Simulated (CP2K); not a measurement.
Set up this calculation in CP2K 2026.2, as the native input.

- Task: band structure
- Functional: LDA
- Potentials or basis: GTH_POTENTIALS Co GTH-PADE-q17; TZVP-MOLOPT-PBE-GTH basis
- Density cutoff: 11565 eV
- k mesh: 12 × 12 × 7
- Occupations: fermi-dirac, width 0.05 eV
- Spin: collinear spin, ferromagnetic start
- Starting moments: [2.0, 2.0] μB
- SCF solver: diagonalisation with k points
- Quickstep method: GPW
- EPS_DEFAULT: 1.0E-9
- EPS_SCF: 1.0E-6
- MAX_SCF: 150
- SCF_GUESS: ATOMIC
- k points reduced by the point group: yes
- Mesh centred on Gamma: yes
- CHOLESKY: OFF
- EPS_EIGVAL: 1.0E-7
- MIXING METHOD: PULAY_MIXING
- MIXING ALPHA: 0.4
- NBUFFER: 6
- NGRIDS: 4
- Basis sets: Co TZVP-MOLOPT-PBE-GTH-q17
- Potentials: Co GTH-PADE-q17 of GTH_POTENTIALS
- MULTIPLICITY of the start: 5
- ADDED_MOS: [16, 20]
- Points a segment of the path (NPOINTS): 10
- Bands added on the path: 6
- REL_CUTOFF (Ry): 60 Ry
- MIXING BETA (1/bohr): 1.5 1/bohr
- CUTOFF of the grids: 850 Ry

Crystal: Co.

```
Co
1.0
     2.47200    0.00000    0.00000
    -1.23600    2.14081    0.00000
     0.00000    0.00000    4.02114
Co
2
Direct
  0.66667 0.33333 0.75000
  0.33333 0.66667 0.25000
```

These files were run (other wordings do the same):

co_bands.inp

```
&GLOBAL
  PROJECT co_bands
  RUN_TYPE ENERGY_FORCE
  PRINT_LEVEL LOW
&END GLOBAL
&FORCE_EVAL
  METHOD QS
  STRESS_TENSOR ANALYTICAL
  &DFT
    BASIS_SET_FILE_NAME BASIS_MOLOPT_UZH
    POTENTIAL_FILE_NAME GTH_POTENTIALS
    UKS T
    MULTIPLICITY 5
    &MGRID
      CUTOFF 850
      REL_CUTOFF 60
      NGRIDS 4
    &END MGRID
    &QS
      METHOD GPW
      EPS_DEFAULT 1.0E-9
    &END QS
    &KPOINTS
      SCHEME MONKHORST-PACK 12 12 7
      GAMMA_CENTERED T
      SYMMETRY T
      SYMMETRY_BACKEND SPGLIB
    &END KPOINTS
    &SCF
      SCF_GUESS ATOMIC
      EPS_SCF 1.0E-6
      MAX_SCF 150
      ADDED_MOS 16 20
      CHOLESKY OFF
      EPS_EIGVAL 1.0E-7
      &DIAGONALIZATION ON
        ALGORITHM STANDARD
      &END DIAGONALIZATION
      &MIXING ON
        METHOD PULAY_MIXING
        ALPHA 0.4
        BETA 1.5
        NBUFFER 6
      &END MIXING
      &SMEAR ON
        METHOD FERMI_DIRAC
        ELECTRONIC_TEMPERATURE [K] 580.226
      &END SMEAR
    &END SCF
    &XC
      &XC_FUNCTIONAL
        &LDA_X
        &END LDA_X
        &LDA_C_PW
        &END LDA_C_PW
      &END XC_FUNCTIONAL
    &END XC
    &PRINT
      &KPOINTS ON
      &END KPOINTS
      &MULLIKEN ON
      &END MULLIKEN
      &MO ON
        ENERGIES T
        OCCUPATION_NUMBERS T
        &EACH
          QS_SCF 0
        &END EACH
        ADD_LAST NUMERIC
      &END MO
      &LOWDIN ON
      &END LOWDIN
      &HIRSHFELD ON
        SHAPE_FUNCTION DENSITY
      &END HIRSHFELD
      &BAND_STRUCTURE
        FILE_NAME bands.bs
        ADDED_MOS 6
        &KPOINT_SET
          UNITS B_VECTOR
          NPOINTS 10
          SPECIAL_POINT GAMMA 0.00000000 0.00000000 0.00000000
          SPECIAL_POINT M 0.50000000 0.00000000 0.00000000
          SPECIAL_POINT K 0.33333333 0.33333333 0.00000000
          SPECIAL_POINT GAMMA 0.00000000 0.00000000 0.00000000
          SPECIAL_POINT A 0.00000000 0.00000000 0.50000000
          SPECIAL_POINT L 0.50000000 0.00000000 0.50000000
          SPECIAL_POINT H 0.33333333 0.33333333 0.50000000
          SPECIAL_POINT A 0.00000000 0.00000000 0.50000000
        &END KPOINT_SET
        &KPOINT_SET
          UNITS B_VECTOR
          NPOINTS 10
          SPECIAL_POINT L 0.50000000 0.00000000 0.50000000
          SPECIAL_POINT M 0.50000000 0.00000000 0.00000000
        &END KPOINT_SET
        &KPOINT_SET
          UNITS B_VECTOR
          NPOINTS 10
          SPECIAL_POINT K 0.33333333 0.33333333 0.00000000
          SPECIAL_POINT H 0.33333333 0.33333333 0.50000000
        &END KPOINT_SET
      &END BAND_STRUCTURE
    &END PRINT
  &END DFT
  &SUBSYS
    &CELL
      A 2.4719999032 0.0000000000 0.0000000000
      B -1.2359999516 2.1408147143 0.0000000000
      C 0.0000000000 0.0000000000 4.0211440800
      PERIODIC XYZ
    &END CELL
    &COORD
      Co  1.2359999517 0.7136049047 3.0158580600
      Co  -0.0000000001 1.4272098096 1.0052860200
    &END COORD
    &KIND Co
      BASIS_SET TZVP-MOLOPT-PBE-GTH-q17
      POTENTIAL GTH-PADE-q17
      MAGNETIZATION 2.0
    &END KIND
    &PRINT
      &ATOMIC_COORDINATES ON
      &END ATOMIC_COORDINATES
      &CELL ON
      &END CELL
    &END PRINT
  &END SUBSYS
  &PRINT
    &FORCES ON
    &END FORCES
    &STRESS_TENSOR ON
    &END STRESS_TENSOR
  &END PRINT
&END FORCE_EVAL
```

Potentials or basis: GTH_POTENTIALS Co GTH-PADE-q17; TZVP-MOLOPT-PBE-GTH basis.

Launch:

```bash
$ OMP_NUM_THREADS=1 cp2k.psmp -i co_bands.inp -o co_bands.out
```

It gave:

```json
{
 "Pressure": "-14.2 GPa",
 "Net moment": "3.29 μB per cell",
 "Absolute moment": "3.55 μB per cell",
 "Site moments": "Co +1.65 μB"
}
```

Caveat: the basis of atomic orbitals isn't converged, which shifts pressures, moduli and gaps.

Run time: 2.5 min on 1 thread of Arm Neoverse V1, on a shared host, peak memory 0.5 GiB.
